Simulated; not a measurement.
SiC2N4 — N-14 nuclear quadrupole resonance

Cell: a computed structure from the Materials Project (it need not be an observed phase), atoms as given.

Space group Pn-3m:1 (No. 224); a = 6.6844 Å.

| site | Wyckoff | site symmetry | x | y | z |
| --- | --- | --- | --- | --- | --- |
| Si | 2a | -43m | 0.5000 | 0.5000 | 0.5000 |
| C | 4c | .-3m | 0.7500 | 0.2500 | 0.2500 |
| N | 8e | .3m | 0.1455 | 0.8545 | 0.1455 |

One atom of each set is listed.

All values are calculated (DFT, r2SCAN, plane waves and PAW, scalar-relativistic, 500 eV cutoff, Γ-centred 4×4×4 k-points, Fermi–Dirac smearing 0.02 eV), not measured.

N-14: I = 1, Q = 20.44 mb (year-2017 value). Static lattice, zero field.

(1) Predict the zero-field N-14 lines of each site.

Results:

(1) For I = 1 the lines are ν± = (3/4)|C_Q|(1 ± η/3) and ν₀ = |C_Q|η/2.

```
site  atoms  V_zz (10²¹ V/m²)  C_Q (MHz)     η  line frequencies (MHz)
   N      8              4.51       2.23  0.00                    1.67
```

An axis of threefold or higher order runs through N, so V_zz lies along it and η is zero.

The largest force is 0.6 eV/Å, so the atoms aren't at the calculated equilibrium and relaxing them would move these values.

Cost: the run behind this (14 atoms in its input) took 14 s of wall time on one thread of Intel Xeon 6975P-C (Granite Rapids). Launch command: `dft run input.yaml --threads 1 --pin off --max-ram 2560MiB --backend cpu --events-out ev --progress --plain --runs-dir out`. The host was shared, and the program was a development build.
